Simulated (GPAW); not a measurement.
# HgS (Fm-3m) in GPAW: reference runs

Reference runs on HgS: the cell as given.

Program: GPAW 26.7.0. These are calculated values, not measurements. Logs are shortened: lines on timing, memory, paths and dates and some standing lists are left out, and cuts for length are marked. The log counts tension as positive stress, the text compression.

## 1. The crystal as given

It takes space group Fm-3m (No. 225, cubic). Conventional cell: a = 5.582 Å, b = 5.582 Å, c = 5.582 Å, α = 90.00°, β = 90.00°, γ = 90.00°. Hg (site symmetry m-3m) has 6 S at 2.79 Å as nearest neighbours. Around S (site symmetry m-3m) lie 6 Hg at 2.79 Å.

Measurements of this composition are mostly on another form, of space group No. 152.

## 2. Single point, PBEsol

run.py

```python
from ase import Atoms
from ase.dft.bandgap import bandgap
from ase.io import write
from ase.units import GPa
from gpaw import GPAW, PW, setup_paths

setup_paths.insert(0, '.')

atoms = Atoms(['Hg', 'S'],
              cell=[[0.0, 2.790765, 2.790765],
                    [2.790765, 0.0, 2.790765],
                    [2.790765, 2.790765, 0.0]],
              scaled_positions=[[0.0, 0.0, 0.0],
                                [0.5, 0.5, 0.5]],
              pbc=True)

calc = GPAW(mode=PW(600),
            xc='PBEsol',
            kpts={'size': (8, 8, 8), 'gamma': True},
            occupations={'name': 'fermi-dirac', 'width': 0.05},
            nbands=18,
            convergence={'density': 1e-05, 'energy': 1e-05},
            maxiter=150,
            txt='gpaw.txt')
atoms.calc = calc
energy = atoms.get_potential_energy()
forces = atoms.get_forces()
stress = atoms.get_stress()
calc.write('gs.gpw')
write('result.traj', atoms)
print(f'Energy: {energy:.6f} eV')
print('Forces (eV/A):')
print(forces.round(4))
print('Stress (GPa):', (stress / GPa).round(3))
print('Fermi level:', round(calc.get_fermi_level(), 4), 'eV')
print(f'Gap: {bandgap(calc)[0]:.4f} eV, direct: {bandgap(calc, direct=True)[0]:.4f} eV')
```

Potentials or basis: PAW data sets generated in the run's folder for this functional, pw.

Command:

```bash
$ gpaw-setup -f PBEsol Hg S
$ OMP_NUM_THREADS=1 python run.py
```

gpaw.txt:

```text
__  _  _
 | _ |_)|_||  |
 |__||  | ||/\| - 26.7.0

Input parameters:
  mode=PW(ecut=600.0),
  convergence={'density': 1e-05, 'energy': 1e-05},
  kpts=MonkhorstPack(size=(8, 8, 8), gamma=True),
  maxiter=150,
  nbands=18,
  occupations=Occupations(name='fermi-dirac', width=0.05),
  xc=XC(name='PBEsol')

Diagonalizing LCAO Hamiltonian
Converting LCAO to pw mode

                S

       Hg

Atoms  # Å, Bohr magnetons
|   | symbol |        x |        y |        z |    initial magnetic moments |
|---|--------|----------|----------|----------|-----------------------------|
| 0 |     Hg | 0.000000 | 0.000000 | 0.000000 | ( 0.0000,  0.0000,  0.0000) |
| 1 |      S | 2.790765 | 2.790765 | 2.790765 | ( 0.0000,  0.0000,  0.0000) |

Unit cell  # Å
| periodic |        x |        y |        z |  lengths |    angles |
|----------|----------|----------|----------|----------|-----------|
|      yes | 0.000000 | 2.790765 | 2.790765 | 3.946738 | 60.000000 |
|      yes | 2.790765 | 0.000000 | 2.790765 | 3.946738 | 60.000000 |
|      yes | 2.790765 | 2.790765 | 0.000000 | 3.946738 | 60.000000 |

Number of symmetries: 48
Symmetry operations  # r_c * U_cc + t_c -> r_c
|    | kind |            matrix            |
|----|------|------------------------------|
|  0 |  σ   |  1, 0, 0,  1, 0,-1,  1,-1, 0 |
|  1 |  C2  |  1, 0, 0,  1,-1, 0,  1, 0,-1 |
|  2 |  E   |  1, 0, 0,  0, 1, 0,  0, 0, 1 |
|  3 |  σ   |  1, 0, 0,  0, 0, 1,  0, 1, 0 |
|  4 |  C4  |  1, 0,-1,  1, 0, 0,  1,-1, 0 |
|  5 |  S6  |  1, 0,-1,  1,-1, 0,  1, 0, 0 |
|  6 |  σ   |  1, 0,-1,  0, 1,-1,  0, 0,-1 |
|  7 |  C3  |  1, 0,-1,  0, 0,-1,  0, 1,-1 |
|  8 |  S6  |  1,-1, 0,  1, 0, 0,  1, 0,-1 |
|  9 |  C4  |  1,-1, 0,  1, 0,-1,  1, 0, 0 |
| 10 |  C3  |  1,-1, 0,  0,-1, 1,  0,-1, 0 |
| 11 |  σ   |  1,-1, 0,  0,-1, 0,  0,-1, 1 |
| 12 |  σ   |  0, 1, 0,  1, 0, 0,  0, 0, 1 |
| 13 |  C4  |  0, 1, 0,  0, 1,-1, -1, 1, 0 |
| 14 |  C3  |  0, 1, 0,  0, 0, 1,  1, 0, 0 |
| 15 |  S6  |  0, 1, 0, -1, 1, 0,  0, 1,-1 |
| 16 |  C2  |  0, 1,-1,  1, 0,-1,  0, 0,-1 |
| 17 |  σ   |  0, 1,-1,  0, 1, 0, -1, 1, 0 |
| 18 |  S4  |  0, 1,-1,  0, 0,-1,  1, 0,-1 |
| 19 |  C4  |  0, 1,-1, -1, 1, 0,  0, 1, 0 |
| 20 |  C3  |  0, 0, 1,  1, 0, 0,  0, 1, 0 |
| 21 |  σ   |  0, 0, 1,  0, 1, 0,  1, 0, 0 |
| 22 |  S6  |  0, 0, 1,  0,-1, 1, -1, 0, 1 |
| 23 |  C4  |  0, 0, 1, -1, 0, 1,  0,-1, 1 |
| 24 |  S4  |  0, 0,-1,  1, 0,-1,  0, 1,-1 |
| 25 |  C3  |  0, 0,-1,  0, 1,-1,  1, 0,-1 |
| 26 |  C2  |  0, 0,-1,  0,-1, 0, -1, 0, 0 |
| 27 |  S6  |  0, 0,-1, -1, 0, 0,  0,-1, 0 |
| 28 |  S4  |  0,-1, 1,  1,-1, 0,  0,-1, 0 |
| 29 |  C4  |  0,-1, 1,  0, 0, 1, -1, 0, 1 |
| 30 |  C2  |  0,-1, 1,  0,-1, 0,  1,-1, 0 |
| 31 |  σ   |  0,-1, 1, -1, 0, 1,  0, 0, 1 |
| 32 |  C3  |  0,-1, 0,  1,-1, 0,  0,-1, 1 |
| 33 |  S6  |  0,-1, 0,  0, 0,-1, -1, 0, 0 |
| 34 |  S4  |  0,-1, 0,  0,-1, 1,  1,-1, 0 |
| 35 |  C2  |  0,-1, 0, -1, 0, 0,  0, 0,-1 |
| 36 |  C2  | -1, 1, 0,  0, 1, 0,  0, 1,-1 |
| 37 |  S6  | -1, 1, 0,  0, 1,-1,  0, 1, 0 |
| 38 |  S4  | -1, 1, 0, -1, 0, 1, -1, 0, 0 |
| 39 |  C3  | -1, 1, 0, -1, 0, 0, -1, 0, 1 |
| 40 |  S6  | -1, 0, 1,  0, 0, 1,  0,-1, 1 |
| 41 |  C2  | -1, 0, 1,  0,-1, 1,  0, 0, 1 |
| 42 |  C3  | -1, 0, 1, -1, 1, 0, -1, 0, 0 |
| 43 |  S4  | -1, 0, 1, -1, 0, 0, -1, 1, 0 |
| 44 |  C2  | -1, 0, 0,  0, 0,-1,  0,-1, 0 |
| 45 |  i   | -1, 0, 0,  0,-1, 0,  0, 0,-1 |
| 46 |  σ   | -1, 0, 0, -1, 1, 0, -1, 0, 1 |
| 47 |  C2  | -1, 0, 0, -1, 0, 1, -1, 1, 0 |

BZ-sampling:
  Number of BZ points: 512
  Number of IBZ points: 29

  Monkhorst-Pack size: [8, 8, 8]
  Monkhorst-Pack shift: [0.0625, 0.0625, 0.0625]

K-points  # in reciprocal-cell coordinates
|     |                                coordinates |     weight |
|-----|--------------------------------------------|------------|
|   0 | (  0.00000000,   0.00000000,   0.00000000) | 0.00195312 |
|   1 | (  0.12500000,   0.12500000,   0.00000000) | 0.01171875 |
|   2 | (  0.12500000,   0.12500000,   0.12500000) | 0.01562500 |
|   3 | (  0.25000000,   0.12500000,   0.12500000) | 0.02343750 |
|   4 | (  0.25000000,   0.25000000,   0.00000000) | 0.01171875 |
|   5 | (  0.25000000,   0.25000000,   0.12500000) | 0.04687500 |
|   6 | (  0.25000000,   0.25000000,   0.25000000) | 0.01562500 |
|   7 | (  0.37500000,   0.25000000,  -0.37500000) | 0.04687500 |
|   8 | (  0.37500000,   0.25000000,   0.12500000) | 0.04687500 |
|   9 | (  0.37500000,   0.25000000,   0.25000000) | 0.04687500 |
| ... |                                            |            |
|  28 | (  0.50000000,   0.50000000,   0.50000000) | 0.00781250 |

Plane wave coefficients: 1475
Cutoff: 600.0 eV

Spin-components: 1 (collinear spins)
Bands:           18
Projectors:      11
Spin-degeneracy: 2
Datatype:        complex128

Parallelization:
  kpt:    1
  domain: 1
  band:   1

Density:
  Valence electrons: 24.0
  Components: 1
  Grid points: [24 24 24]
  Charge: 0.0  # |e|

Potential:
  Grid points: [24 24 24]

species:
  Hg:
    name:    Mercury
    Z:       80.0
    valence: 18
    core:    62
    charge:  0.0  # [|e|]
    compensation charges:
      type: gauss
      rc: 0.41  # [Å]
      lmax: 2
    cutoffs:
      filter: 2.17  # [Å]
      core: 2.06  # [Å]
    projectors
    | kind |    occ | energy [eV] | rcut [Å] |
    |------|--------|-------------|----------|
    |   6s |  2.000 |      -6.832 |    1.307 |
    |   5p |  6.000 |     -66.590 |    1.291 |
    |   6p |  0.000 |      -1.002 |    1.291 |
    |   5d | 10.000 |      -9.910 |    1.302 |
    |    s |        |      20.379 |    1.307 |
    |    d |        |      17.301 |    1.302 |

    Using partial waves for Hg as LCAO basis

  S:
    name:    Sulfur
    Z:       16.0
    valence: 6
    core:    10
    charge:  0.0  # [|e|]
    compensation charges:
      type: gauss
      rc: 0.24  # [Å]
      lmax: 2
    cutoffs:
      filter: 1.77  # [Å]
      core: 1.66  # [Å]
    projectors
    | kind |    occ | energy [eV] | rcut [Å] |
    |------|--------|-------------|----------|
    |   3s |  2.000 |     -17.192 |    0.974 |
    |   3p |  4.000 |      -6.978 |    0.979 |
    |    s |        |      10.020 |    0.974 |
    |    p |        |      20.234 |    0.979 |
    |    d |        |       0.000 |    0.900 |

    Using partial waves for S as LCAO basis

Reference energy: -543850.487888  # eV

eigensolver:
  PPCG
  Converge bands: occupied
  niter=2

density mixing:
  MSR1-Mixer
  Pratt-step length: 0.05
  Maximum mixing coefficient: 0.75
  Old densities: 10
  SVD Regularization: 0.005
  Good broyden scale: 1.0
  Trust region scale: 1.0
  Backstep threshold: 4.0
  History deletion threshold: 6.0
  Fourier metric: weight=20.0, sigma=0.015

occupation numbers:
  Fermi-Dirac:
    width: 0.0500  # eV

poisson solver:
  ecut: 4800.0  # eV

xc functional:
  name: PBEsol with 2 nearest neighbor stencil

convergence criteria:
- Maximum integral of absolute [dens]ity change: 1e-05 electrons / valence electron
- Maximum [total energy] change in last 3 cyles: 1e-05 eV / valence electron
- Maximum integral of absolute [eigenst]ate change: 4e-08 eV^2 / valence electron
maximum number of iterations: 150

SCF iterations
|iter     | |      energy | eigst |  dens |
|---------|-|-------------|-------|-------|
|iter:   1| |   -6.130725 | -0.17 |       |
|iter:   2| |   -6.041198 | -2.12 | -1.31 |
|iter:   3| |   -5.806260 | -1.87 | -1.35 |
|iter:   4| |   -5.819201 | -2.67 | -1.84 |
|iter:   5| |   -5.823988 | -3.24 | -2.24 |
|iter:   6| |   -5.824356 | -4.62 | -3.24 |
|iter:   7| |   -5.824428 | -5.01 | -3.75 |
|iter:   8| |   -5.824428c| -7.31 | -4.49 |
|iter:   9| |   -5.824428c| -7.66c| -5.07c|

Converged in 9 steps
Energy contributions relative to reference atoms: (reference = -543850.487888)

Energy contributions:
  Kinetic:          22.864345
  Coulomb:         -18.581573
  Zero:             -2.119176
  External:          0.000000
  Xc:               -7.983587
  Entropy:          -0.008876
  Spinorbit:         0.000000
  ----------------------------
  Free energy:      -5.828866
  Extrapolated:     -5.824428

dipole moment: (-19.150703, -19.150703, -19.150703)  # |e|*Ang

Fermi level: 5.612
Eigenvalues  # (at kpt = [0.000, 0.000, 0.000])
| band index |      eig [eV] | occ [0-2] |
|------------|---------------|-----------|
|          0 |       -57.052 |     2.000 |
|        ... |               |           |
|          5 |        -0.681 |     2.000 |
|          6 |        -0.681 |     2.000 |
|          7 |        -0.679 |     2.000 |
|          8 |        -0.679 |     2.000 |
|          9 |         4.374 |     2.000 |
|         10 |         4.374 |     2.000 |
|         11 |         4.374 |     2.000 |
|         12 |         4.745 |     2.000 |
|         13 |        15.045 |     0.000 |
|         14 |        15.045 |     0.000 |
|         15 |        15.045 |     0.000 |
|         16 |        16.457 |     0.000 |
|         17 |        16.466 |     0.000 |

No gap
No difference between direct/indirect transitions

Forces  # eV/Ang
|        x |        y |        z |
|----------|----------|----------|
| -0.00000 |  0.00000 | -0.00000 |  # Hg   0
|  0.00000 | -0.00000 |  0.00000 |  # S    1

Stress tensor  # eV/Ang^3
|         x |         y |         z |
|-----------|-----------|-----------|
|  0.027951 | -0.000000 | -0.000000 |
| -0.000000 |  0.027951 |  0.000000 |
| -0.000000 |  0.000000 |  0.027951 |

# Writing to gs.gpw (mode='')
```

Run time: 25 s. Hardware: 1 thread of Arm Neoverse V1, shared host; peak memory 0.16 GiB.

What came out:

| Item | Value |
| --- | --- |
| Free energy | -5.8289 eV |
| Pressure | -4.5 GPa |
| Band gap on the k mesh | none (metal or under the smearing width) |

The run has no spin-orbit coupling, so splittings on Hg are missing.
